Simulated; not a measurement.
# Li: changes ranked by their effect on the pressure

```yaml
crystal:
  lattice:
    - [3.11100, 0.00000, 0.00000]
    - [-1.55550, 2.69421, 0.00000]
    - [0.00000, 0.00000, 5.09300]
  atoms:
    - { symbol: Li, position: [0.33333, 0.66667, 0.25000] }
    - { symbol: Li, position: [0.66667, 0.33333, 0.75000] }
```

Atom numbers follow the list: Li1, Li2.

Conventional cell: a = 3.111 Å, b = 3.111 Å, c = 5.093 Å, α = 90.00°, β = 90.00°, γ = 120.00°. Around Li (atom 1) lie 12 Li at 3.11 to 3.12 Å.

The cell is a measured one (Crystallography Open Database entry 9011003); the temperature and pressure of the measurement aren't taken into account, and nothing was relaxed.

All numbers below come from DFT, PBE, all-electron LAPW, scalar-relativistic.

Sampling and basis: a Γ-centred 15×15×8 k mesh, Fermi–Dirac smearing of 0.08 eV, basis error target 0.5 meV/atom, no spin polarisation.

In this reference run the pressure is -0.7 GPa (positive in compression). Each change below is made alone, on the same k mesh, with fractional coordinates held unless an atom is moved; x, y and z are the Cartesian axes.

Question: One change shifts the pressure by -0.3 GPa. Which?
A. functional lda
B. functional r2scan
C. volume scaled by 1.03
D. atom 1 (Li) moved by (0.0000, 0.0000, 0.0300) Å

Answer: C. The others give: atom 1 (Li) moved by (0.0000, 0.0000, 0.0300) Å, 0.0 GPa; functional lda, -0.8 GPa; functional r2scan, +0.5 GPa.

Run times: 5 timed runs behind this (inputs of 2 atoms) took 2.4 to 4.1 s of wall time each (median 3.3 s), on one thread of Arm Neoverse V2 (where recorded). Some hosts were shared, so the times are rough. The program was a development build.
